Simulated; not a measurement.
**La₂NiO₄**

Computed with an electronic-structure code (plane waves, PAW, 420 eV cutoff): PBE, scalar-relativistic, collinear spin, 10×10×10 k-mesh, Gaussian smearing of 0.05 eV; PAW files: the program's generated set soft_2.

```
La Ni O
1.0
    -1.92565    1.92565    6.39363
     1.92565   -1.92565    6.39363
     1.92565    1.92565   -6.39363
La Ni O
2 1 4
Direct
  0.36323 0.36323 0.00000
  0.63677 0.63677 0.00000
  0.00000 0.00000 0.00000
  0.50000 0.00000 0.50000
  0.00000 0.50000 0.50000
  0.18034 0.18034 0.00000
  0.81966 0.81966 0.00000
```

The chain of runs began from a cell as deposited in COD, expanded in volume.

Magnetic state: ferromagnetic, site spin moments Ni 0.96; O 0.07 μB.

The run above is the reference. The same cell was run again with other input settings; several of them aren't fit for production, so the rows show the settings' effect and aren't properties of the material.

```tsv
keys changed	outcome	ΔE (meV/atom)	P (GPa)	gap on the mesh (eV)	cell moment (μB)	largest force component (eV/Å)	SCF iterations	rough core-seconds	new warnings
none (reference)	converged	0.0	0.0	metal	1.25	0.001	–	–	–
scf.n_extra_bands: 16	converged	-0.8	-0.5	metal	0.87	0.024	24	140	–
scf.occupations.method: "gaussian" → "fermi_dirac"; scf.occupations.width: 0.05 → 0.15	converged	-0.8	-0.3	metal	1.00	0.063	16	50	–
kpoints.mp_grid.shift: [0.5, 0.5, 0.5]; basis.ecutrho_ratio: 4 → 9	converged	-0.8	-0.5	metal	0.87	0.024	24	150	–
scf.eigensolver.kind: "davidson"	converged	-0.8	-0.5	metal	0.87	0.024	25	160	–
basis.ecutwfc: 420 → "700 eV"; hamiltonian.xc: "pbe" → "rpbe"	converged	–	4.0	metal	1.26	0.057	15	80	–
scf.occupations.width: 0.05 → 0.005	converged	0.0	0.0	metal	1.26	0.002	14	29	–
```

ΔE is the energy with the smearing extrapolated to zero. It is left out where the change alters the Hamiltonian or the spin treatment. The varied runs start from atomic densities (corrected by the program's trained start where that serves), with the default search for lower states unless a row changes it, while the reference went on from a saved state, so a magnet may end in another state whatever the setting.

What happens with these changes: hamiltonian.dispersion: "d3bjatm"; scf.occupations.width: 0.05 → null; scf.occupations.method: "gaussian" → "tetrahedron_uncorrected"; accuracy: "medium"?

outcome converged, P (GPa) -3.0, gap on the mesh (eV) metal, cell moment (μB) 1.10, largest force component (eV/Å) 0.017, SCF iterations 21, rough core-seconds 40, new warnings band table not solved further.

The pair part of a dispersion correction pulls inward (a three-body part mostly pushes out), and in metals and ionic crystals with large ions it often overbinds.

The runs with «scf.n_extra_bands: 16» and «kpoints.mp_grid.shift: [0.5, 0.5, 0.5]; basis.ecutrho_ratio: 4 → 9» and «scf.eigensolver.kind: "davidson"» ended lower with another moment: a lower state was reached, so the reference isn't the lowest, and the change is not the setting's own effect.

2 further runs (cut off, refused for memory, with changed atoms or starts, or in doubt) are left out.

Of the reference: Spin–orbit coupling, which matters for such heavy elements, is left out. The run wasn't fully tested for a lower electronic state. Site moments are of spin, integrated over atomic spheres. Compounds of this kind are often insulators, Mott or charge-transfer ones with an open 3d shell, so the metal found may come from the functional, which lacks a U or exact exchange, or from the structure. Only parallel moments were tried, so the real magnetic order may be another.

Hardware used for the timed runs behind this: 4 threads of AMD EPYC 9R45 (Zen 5). The hosts were shared, and the program was a development build.
